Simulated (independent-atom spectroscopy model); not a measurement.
**Electron backscattering and penetration of Mg₃Si₂H₄O₉**

Material: Mg₃Si₂H₄O₉, density 2.497 g/cm³ (from a DFT-relaxed cell). Simulated by single-scattering Monte Carlo in a thick homogeneous target (6000 tracks per energy, so values carry statistical noise): Dirac partial-wave elastic cross sections of free atoms and continuous slowing down by the Joy-Luo formula, without straggling or secondary electrons. Tracks are followed down to 3 % of the beam energy or 100 eV, whichever is larger.

Beam tilt 60° from the normal.

```
beam (keV)  backscatter coefficient  mean exit energy / beam energy  depth holding 99 % of tracks (nm)  median deposition depth (nm)  radius holding 90 % of exits (nm)
         5                     0.33                            0.66                                270                            73                                210
         7                     0.33                            0.68                                480                           130                                380
        20                     0.32                            0.68                               3000                           830                               2400
```

Run: 0.62 s of CPU time on 1 thread of Intel(R) Xeon(R) Processor @ 2.60GHz (shared host), peak memory 0.87 GiB.
